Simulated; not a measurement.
Run this with the DFT code, driven from Python and show what comes out.

Input file `lipd7.xyz`:
```text
8
Lattice="0.0 3.88571957 3.88571957 3.88571957 0.0 3.88571957 3.88571957 3.88571957 0.0" Properties=species:S:1:pos:R:3 pbc="T T T"
Li    0.00000000    0.00000000    0.00000000
Pd    3.88571957    3.88571957    3.88571957
Pd    1.94285979    1.94285979    0.00000000
Pd    1.94285979    3.88571957    1.94285979
Pd    3.88571957    1.94285979    1.94285979
Pd    1.94285979    1.94285979    3.88571957
Pd    1.94285979    0.00000000    1.94285979
Pd    0.00000000    1.94285979    1.94285979
```

Script `bands.py`:
```python
"""Band structure of LiPd7."""

import dft as az
import numpy as np

lipd7 = az.Crystal.from_extxyz("lipd7.xyz")

# the path, as fractions of this cell reciprocal vectors
path = [
    ("G", (0.0, 0.0, 0.0)),
    ("X", (0.5, 0.0, 0.5)),
    ("U", (0.625, 0.25, 0.625)),
]
model = (
    lipd7.calculation()
    .kpoints(density=3.1)
    .occupations("methfessel_paxton", width=0.1)
    .band_structure([point for _, point in path], intervals=4)
    .potential()
)
session = model.session()
planned = session.plan(threads=1)
result = planned.execute()
data = result.report

for key in ("converged", "n_iterations", "n_electrons", "n_kpoints", "n_pw", "n_symmetry_ops", "free_energy_ev", "fermi_energy_ev"):
    print(f"{key:18s} {data[key]}")

v = result.potential()
line = v.v_es_ev.mean(axis=(0, 1))
print("planar mean of the electrostatic potential along the third grid axis (eV):")
print(np.round(line[:: max(len(line) // 12, 1)], 3))

bands = result.band_structure()
fermi = bands.fermi_energy_ev
for spin, channel in enumerate(bands.channels):
    print("channel", spin, "- levels within 4 eV of the Fermi level")
    for i, (label, _) in enumerate(path):
        levels = channel.eigenvalues_ev[i * 4] - fermi
        print(f"  {label:3s}", " ".join(f"{e:7.3f}" for e in levels if abs(e) < 4))
```

Running `python bands.py` prints:
```text
DeckWarning: basis.ecutwfc = 420 eV, auto-derived from the records' recommended cutoffs: set by Li (normal level)
converged          True
n_iterations       8
n_electrons        129.0
n_kpoints          10
n_pw               2277
n_symmetry_ops     48
free_energy_ev     -49016.0501073809
fermi_energy_ev    17.61070433695422
planar mean of the electrostatic potential along the third grid axis (eV):
[ 2.441  6.298 13.625 18.253 16.829  9.099  1.03  -0.583  6.149 14.753
 18.43  15.795  8.657  2.93 ]
channel 0 - levels within 4 eV of the Fermi level
  G    -2.925  -2.925  -2.925  -2.849  -2.849  -2.849  -2.047  -2.047  -1.586  -1.586  -1.586  -0.760  -0.760  -0.083  -0.083   0.020   0.029   0.029   0.029   0.072   0.072   0.072   0.339   0.339   0.339   0.933   0.933   0.933   1.036   3.246   3.246   3.246
  X    -3.870  -3.870  -3.833  -3.518  -3.518  -3.422  -3.393  -3.336  -3.336  -3.163  -3.099  -3.016  -3.016  -2.480  -2.480  -2.463  -1.851  -1.851  -1.822  -1.755  -1.534  -1.492  -1.492  -1.476  -1.476  -1.380  -1.281  -1.249  -1.137  -1.101  -0.611   0.340   1.598   2.270   2.328   2.328
  U    -3.942  -3.880  -3.857  -3.843  -3.724  -3.715  -3.491  -3.455  -3.403  -3.296  -3.218  -3.195  -3.059  -3.037  -2.846  -2.606  -2.586  -2.089  -1.907  -1.862  -1.657  -1.643  -1.429  -1.375  -1.316  -1.154  -1.011  -0.830  -0.823  -0.803  -0.722  -0.550   0.015   0.182   2.098   2.441
```
(Warnings from the package without file and line.)

Caveats:
- Absolute energies stand on the zero of these potentials, so only differences at equal settings mean something. A total without «per atom» is that of the cell as typed.
- The run is spin-unpolarised.
- The mesh is modest for a metal, so energies can be off by several to tens of meV an atom and pressures by half a GPa or more; differences at equal mesh fare better.
- An absolute Fermi energy rests on an arbitrary zero of the periodic potential and has no direct meaning.
- No functional is typed, so the default, PBE, holds.
- This cell is a computed structure, which may not be the phase found in nature.
- Gaps and levels are Kohn-Sham values on a finite set of k-points, without spin-orbit coupling.

(Lines on the test bed's own set-up are left out of the output.)

Timing: of two timed runs behind this (inputs of 8 atoms), the shorter took 15 s of wall time and the longer 16 s, on one thread (processor not recorded). The program was a development build.
